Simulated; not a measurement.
# MnSe (Fm-3m): convergence with k mesh

Aim: find how far k mesh must go before the results for MnSe settle, at PBE. This setting moves, with any that are tied to it; all else stays.

Everything below comes from runs of the program. Logs are shortened: lines on timing, memory, paths and dates and some standing lists are left out, and cuts for length are marked.

**1. The crystal as given**

It takes space group Fm-3m (No. 225, cubic). Conventional cell: a = 5.469 Å, b = 5.469 Å, c = 5.469 Å, α = 90.00°, β = 90.00°, γ = 90.00°. Se (site symmetry m-3m) has 6 Mn at 2.73 Å as nearest neighbours. Mn (site symmetry m-3m) is surrounded by 6 Se at 2.73 Å.

The cell is a database's computed one.

**2. With k mesh 3 × 3 × 3**

input.yaml

```yaml
crystal:
  lattice:
    - [0.0, 2.7342916492, 2.7342916492]
    - [2.7342916492, 0.0, 2.7342916492]
    - [2.7342916492, 2.7342916492, 0.0]
  atoms:
    - { symbol: Se, position: [0.5, 0.5, 0.5] }
    - { symbol: Mn, position: [0.0, 0.0, 0.0], spin: 4.0 }
hamiltonian:
  xc: pbe
  pseudopotentials: { kind: paw }
magnetization:
  spin_polarized: true
kpoints:
  mp_grid: { grid: [3, 3, 3] }
scf:
  occupations: { method: gaussian, width: 0.1 }
output:
  forces: true
  stress: true
  eigenvalues: true
```

Potentials or basis: built-in PAW.

On the command line:

```bash
$ dft run input.yaml --threads 2 --pin off --max-ram 5632MiB --backend cpu --events-out ev --progress --plain --runs-dir out
```

The program printed:

```text
Warning: RAYON_NUM_THREADS=2 ignored (pool sized by the plan → 2); use --threads N
Engine: dft, aarch64-unknown-linux-gnu
Pseudopotentials: kind: paw
Pseudopotential: Se, paw, valence charge 16, recommended cutoff 420 eV (normal), Se.paw
Pseudopotential: Mn, paw, valence charge 15, recommended cutoff 420 eV (normal), Mn.paw
Functional definition: PBE
  parameter kappa = 0.804
  parameter beta = 0.06672455060314922
  exchange = pbe_x(kappa = kappa, mu = beta*pi^2/3)
  correlation = pbe_c(beta = beta)
Crystal: 2 atoms, lattice volume = 40.885 Å³
Basis set: ecut = 420 eV, 821 PW (Γ), exchange–correlation on 54×54×54 points (8 copies of the dense FFT grid, shifted against one another)
Bands: 22, of which v1, the nominal top of the filled ones, is band 16 counted from 1 (15 counted from 0)
Symmetry: 48 space group operations
Space group: Fm-3m (ITA 225), of the structure as read, at distance tolerance 3.4e-5 Å
Magnetic group: BNS 225.116 (UNI 1618), of the structure as read, at distance tolerance 3.4e-5 Å
k-points: 4 of 27
Non-local potential: Se, projectors of the file, l = 0: 2, l = 1: 2, l = 2: 3, l = 3: 1
Non-local potential: Mn, projectors of the file, l = 0: 3, l = 1: 2, l = 2: 3, l = 3: 1
PAW form: soft (Blöchl's): semilocal exchange-correlation on the pseudo side does not see the compensation charge
PAW one-centre angular grid: Se, 590 points (default); XC on 64 Gauss nodes
PAW one-centre angular grid: Mn, 590 points (default); XC on 64 Gauss nodes
Initial density: superposition of atomic densities (chi_scale 0.1, normalization cell, long waves kept (reshape's long-wave potential 0.00 eV rms))
Starting moments: Σ|m| = 4 μB on 1 of 2 sites
Initial wavefunctions: pseudopotential atomic-orbital guess
Functional: x = pbe(κ = 0.804, μ = 0.2195149727645171), c = pbe(β = 0.06672455060314922)
SCF iter   1: F=—  HF=-9368.983127 eV  |F-HF|=—  |Δ(HF+E_count)|=         —  Δρ=9.26e-2 (↑9.26e-2 ↓6.46e-2)  dr2=1.07e1  dr2_m=9.86e-2  M=3.815 μB ∫|m|=3.962 μB  β_m=0.30  ethr=3.10e-3  ⟨swp⟩=4.9  Hψ=705  notcnv=0
Mixer restart at iter 1: flushing history
[... 12 lines left out ...]
SCF converged after 11 iterations
Magnetization: 4.5555 μB (17.7778 up, 13.2222 down)
Absolute magnetization: 4.5618 μB (∫|ρ↑−ρ↓|, with the PAW one-centre terms)
Spin contamination: 0.0550 ħ² per cell (⟨S²⟩ above its minimum at these occupations)
Per-site moments (μB) at R_I (Å): [(0.08860626441619247, 1.127895305295), (4.197822064459937, 1.127895305295)]
Free energy (F): -9368.329546 eV
Harris-Foulkes:  -9368.329546 eV  (|F-HF|=4.15e-10)
Internal energy: -9368.313653 eV  (E = F + TS)
E sigma→0 (E₀):  -9368.321600 eV
Entropy (-TS):   -0.015893 eV (-7.946 meV/atom)
Fermi energy:    10.924845 eV
--- Per-component energies (eV) ---
  E_band       = -653.368878
  E_kinetic    = 418.388536
  E_local      = -4437.736599  (includes V_loc(G=0)·N_el)
  E_nonlocal   = -343.098719
  E_hartree    = 2020.072375
  E_xc         = -214.817588
  E_vxc        = -239.580125  (∫ρ·V_xc dr)
  E_paw        = -3218.979090  (= ΣΔE_a)
  E_vpaw       = -91.485238  (= ΣTr[D̂ρ^β])
  E_aug_tail   = -0.000604  (compensation charges beyond the density's cutoff)
  E_ewald      = -3592.141964
  E_smearing   = -0.015893  (= −TS)
  E_closure    = 0.000000  (closes the sum)
  Σ components = -9368.329546   (vs F -9368.329546, Δ=0.00e0)
--- Forces (eV/Å), atoms counted from 1 ---
  atom   1  Se     0.00000000    -0.00000000     0.00000000
  atom   2  Mn    -0.00000000    -0.00000000    -0.00000000
  max |Σ_I F_I| component: 2.76e-30 eV/Å
--- Stress (GPa, compression-positive) ---
       -2.631272      -0.000000       0.000000
        0.000000      -2.631272       0.000000
       -0.000000       0.000000      -2.631272
  P = ⅓ Tr σ = -2.6313 GPa (-26.313 kbar)
--- Band table (eV; the first three rows and the last of 8) ---
  k-point 0 ↑: bands = ["-71.0409", "-39.7950", "-39.7950", "-39.7950", "-36.9324", "-36.9324", "-36.9262", "-36.9262", "-36.9262", "-3.4757", "7.5568", "7.5568", "7.5568", "7.6360", "7.6360", "9.4885", "9.4885", "9.4885", "11.9053", "19.2105", "19.2105", "19.2105"]
  k-point 1 ↑: bands = ["-71.0408", "-39.7981", "-39.7958", "-39.7958", "-36.9318", "-36.9318", "-36.9261", "-36.9260", "-36.9260", "-2.6822", "5.1243", "6.5810", "6.5810", "7.8471", "7.8471", "8.2009", "10.9023", "10.9023", "13.8707", "16.6807", "16.6807", "18.0579"]
  k-point 2 ↑: bands = ["-71.0407", "-39.7981", "-39.7962", "-39.7962", "-36.9322", "-36.9321", "-36.9264", "-36.9257", "-36.9257", "-2.5321", "5.4095", "7.2580", "7.4590", "7.4590", "7.7799", "8.7072", "8.7072", "8.9399", "12.4472", "16.3533", "18.9987", "20.4095"]
  k-point 3 ↓: bands = ["-66.5097", "-36.9128", "-36.9124", "-36.9079", "-36.9077", "-36.9076", "-35.3511", "-35.3509", "-35.3477", "-2.0539", "5.9555", "6.3702", "7.8743", "11.5229", "11.9765", "12.0376", "12.2024", "12.8648", "14.8286", "18.0926", "19.0846", "19.3901"]
```

Run time: 0.86 s. Hardware: 2 threads of Arm Neoverse V1, shared host; peak memory 0.29 GiB.

What came out:

```
Free energy            : -9368.3295 eV
Pressure               : -2.6 GPa
Band gap on the k mesh : none (metal or under the smearing width)
Net moment             : 4.56 μB per cell
Absolute moment        : 4.56 μB per cell
Site moments           : Se +0.09; Mn +4.20 μB
```

**3. With k mesh 4 × 4 × 4**

input.yaml: that of step 2 with these lines changed.

```diff
@@ -14,3 +14,3 @@
 kpoints:
-  mp_grid: { grid: [3, 3, 3] }
+  mp_grid: { grid: [4, 4, 4] }
 scf:
```

Potentials or basis: built-in PAW.

On the command line:

```bash
$ dft run input.yaml --threads 2 --pin off --max-ram 5632MiB --backend cpu --events-out ev --progress --plain --runs-dir out
```

It took 1.1 s on 2 threads of Arm Neoverse V1, shared host; peak memory 0.3 GiB.

Results:

- Free energy: -9368.5168 eV
- Pressure: -2.6 GPa
- Band gap on the k mesh: none (metal or under the smearing width)
- Net moment: 4.69 μB per cell
- Absolute moment: 4.69 μB per cell
- Site moments: Se +0.11; Mn +4.26 μB

**4. With k mesh 5 × 5 × 5**

input.yaml: that of step 3 with these lines changed.

```diff
@@ -14,3 +14,3 @@
 kpoints:
-  mp_grid: { grid: [4, 4, 4] }
+  mp_grid: { grid: [5, 5, 5] }
 scf:
```

On the command line:

```bash
$ dft run input.yaml --threads 2 --pin off --max-ram 5632MiB --backend cpu --events-out ev --progress --plain --runs-dir out
```

Wall time 1.2 s (2 threads of Arm Neoverse V1, shared host); peak memory 0.3 GiB.

What came out:

| Item | Value |
| --- | --- |
| Free energy | -9368.5421 eV |
| Pressure | -3.4 GPa |
| Band gap on the k mesh | none (metal or under the smearing width) |
| Net moment | 4.60 μB per cell |
| Absolute moment | 4.60 μB per cell |
| Site moments | Se +0.08; Mn +4.22 μB |

**5. With k mesh 6 × 6 × 6**

input.yaml: that of step 4 with these lines changed.

```diff
@@ -14,3 +14,3 @@
 kpoints:
-  mp_grid: { grid: [5, 5, 5] }
+  mp_grid: { grid: [6, 6, 6] }
 scf:
```

On the command line:

```bash
$ dft run input.yaml --threads 2 --pin off --max-ram 5632MiB --backend cpu --events-out ev --progress --plain --runs-dir out
```

Run time: 1.6 s. Hardware: 2 threads of Arm Neoverse V1, shared host; peak memory 0.31 GiB.

Results:

```
Free energy            : -9368.5501 eV
Pressure               : -2.9 GPa
Band gap on the k mesh : none (metal or under the smearing width)
Net moment             : 4.66 μB per cell
Absolute moment        : 4.66 μB per cell
Site moments           : Se +0.10; Mn +4.25 μB
```

**6. With k mesh 8 × 8 × 8**

input.yaml: that of step 5 with these lines changed.

```diff
@@ -14,3 +14,3 @@
 kpoints:
-  mp_grid: { grid: [6, 6, 6] }
+  mp_grid: { grid: [8, 8, 8] }
 scf:
```

Potentials or basis: built-in PAW.

On the command line:

```bash
$ dft run input.yaml --threads 2 --pin off --max-ram 5632MiB --backend cpu --events-out ev --progress --plain --runs-dir out
```

Wall time 2.5 s (2 threads of Arm Neoverse V1, shared host); peak memory 0.34 GiB.

Results (log left out):

| Item | Value |
| --- | --- |
| Free energy | -9368.5508 eV |
| Pressure | -2.5 GPa |
| Band gap on the k mesh | none (metal or under the smearing width) |
| Net moment | 4.70 μB per cell |
| Absolute moment | 4.70 μB per cell |
| Site moments | Se +0.10; Mn +4.28 μB |

**7. With k mesh 10 × 10 × 10**

input.yaml: that of step 6 with these lines changed.

```diff
@@ -14,3 +14,3 @@
 kpoints:
-  mp_grid: { grid: [8, 8, 8] }
+  mp_grid: { grid: [10, 10, 10] }
 scf:
```

On the command line:

```bash
$ dft run input.yaml --threads 2 --pin off --max-ram 5632MiB --backend cpu --events-out ev --progress --plain --runs-dir out
```

Run time: 3.9 s. Hardware: 2 threads of Arm Neoverse V1, shared host; peak memory 0.36 GiB.

Results (log left out):

- Free energy: -9368.5461 eV
- Pressure: -2.0 GPa
- Band gap on the k mesh: none (metal or under the smearing width)
- Net moment: 4.77 μB per cell
- Absolute moment: 4.77 μB per cell
- Site moments: Se +0.12; Mn +4.31 μB

**8. With k mesh 12 × 12 × 12**

input.yaml: that of step 7 with these lines changed.

```diff
@@ -14,3 +14,3 @@
 kpoints:
-  mp_grid: { grid: [10, 10, 10] }
+  mp_grid: { grid: [12, 12, 12] }
 scf:
```

On the command line:

```bash
$ dft run input.yaml --threads 2 --pin off --max-ram 5632MiB --backend cpu --events-out ev --progress --plain --runs-dir out
```

Wall time 5.7 s (2 threads of Arm Neoverse V1, shared host); peak memory 0.4 GiB.

It converged, with:

| Item | Value |
| --- | --- |
| Free energy | -9368.5426 eV |
| Pressure | -1.9 GPa |
| Band gap on the k mesh | none (metal or under the smearing width) |
| Net moment | 4.77 μB per cell |
| Absolute moment | 4.77 μB per cell |
| Site moments | Se +0.12; Mn +4.31 μB |

**9. With k mesh 14 × 14 × 14**

input.yaml: that of step 8 with these lines changed.

```diff
@@ -14,3 +14,3 @@
 kpoints:
-  mp_grid: { grid: [12, 12, 12] }
+  mp_grid: { grid: [14, 14, 14] }
 scf:
```

Potentials or basis: built-in PAW.

On the command line:

```bash
$ dft run input.yaml --threads 2 --pin off --max-ram 5632MiB --backend cpu --events-out ev --progress --plain --runs-dir out
```

Run time: 7.7 s. Hardware: 2 threads of Arm Neoverse V1, shared host; peak memory 0.44 GiB.

The run converged. Its results:

* Free energy: -9368.5420 eV
* Pressure: -2.1 GPa
* Band gap on the k mesh: none (metal or under the smearing width)
* Net moment: 4.75 μB per cell
* Absolute moment: 4.75 μB per cell
* Site moments: Se +0.12; Mn +4.30 μB

**10. The series at a glance**

| k mesh | energy less the tightest run, at zero smearing (meV/atom) | pressure (GPa) | absolute moment (μB) | SCF cycles | CPU time (s) | peak memory (GiB) |
| --- | --- | --- | --- | --- | --- | --- |
| 3 × 3 × 3 | 108.95 | -2.63 | 4.56 | 11 | 1.5 | 0.29 |
| 4 × 4 × 4 | 13.41 | -2.57 | 4.69 | 11 | 2 | 0.3 |
| 5 × 5 × 5 | 0.09 | -3.40 | 4.60 | 11 | 2.2 | 0.3 |
| 6 × 6 × 6 | -4.24 | -2.95 | 4.66 | 11 | 2.8 | 0.31 |
| 8 × 8 × 8 | -4.70 | -2.55 | 4.70 | 12 | 4.7 | 0.34 |
| 10 × 10 × 10 | -2.54 | -1.98 | 4.77 | 13 | 7.2 | 0.36 |
| 12 × 12 × 12 | -0.52 | -1.92 | 4.77 | 13 | 11 | 0.4 |
| 14 × 14 × 14 | 0.00 | -2.10 | 4.75 | 12 | 14 | 0.44 |

Against the tightest run, the energy stays within 1 meV/atom from 12 × 12 × 12 on. Not settled before the last step: the pressure (to 0.1 GPa), the absolute moment (to 0.02 μB). Meshes of other sizes hit other points, so gaps and Fermi surfaces needn't settle smoothly. The tightest run that finished is the yardstick and may itself not be fully converged.

Caveats: a cell with one magnetic atom can't hold antiferromagnetic order, which such compounds often take; semilocal functionals often make such compounds metallic where correlation or magnetic order opens a gap, which also shifts bond lengths.
